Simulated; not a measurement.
Runs of the program on FeGe. It takes space group P2_13 (No. 198, cubic). Conventional cell: a = 4.689 Å, b = 4.689 Å, c = 4.689 Å, α = 90.00°, β = 90.00°, γ = 90.00°. Ge (site symmetry 3) is surrounded by 7 Fe at 2.38 to 2.64 Å. Fe (site symmetry 3) is surrounded by 7 Ge at 2.38 to 2.64 Å.

| spin | fixed moment (μB) | pressure (GPa) | moment (μB) | largest force (eV/Å) |
| --- | --- | --- | --- | --- |
| collinear, ferromagnetic start | 9.0 | 3.3 | 9.00 | (a) |
| collinear, ferromagnetic start | 6.0 | (b) | 6.00 | 0.09 |
| collinear, program default start | 0.0 | -12.9 | 0.00 | 0.39 |
| collinear, ferromagnetic start | 24.0 | 76.8 | 24.00 | 2.06 |
| collinear, ferromagnetic start | 18.0 | 43.7 | 18.00 | 1.60 |

Alike in all rows: task single point; level PBEsol; potentials or basis built-in PAW; cell as given; k mesh 5 × 5 × 5; cutoff (eV) 420; smearing fermi-dirac 0.05 eV.

Task: Fill in the values left out.

Result: (a) 0.29; (b) -6.1.

Caveats: the total moment is fixed, so each spin has its own Fermi level; the PAW data sets come from PBE, with cores solved anew for the run's functional, which leaves a small shift of forces and pressure; the thresholds are loose for stress; the pressure on the cell as given is tens of GPa (some runs); forces of over 1 eV/Å show positions far from the minimum, so gaps and moduli don't describe the material at rest (some runs).

Time and hardware: 5 timed runs behind this (PBEsol single point; inputs of 8 atoms) took 3 to 8.7 s of wall time each (median 8 s), on 4 threads of Arm Neoverse V2. Launch command: `dft run input.yaml --threads 4 --pin off --max-ram 11264MiB --backend cpu --events-out ev --progress --plain --runs-dir out`. The hosts were shared with other jobs. The program was a development build.
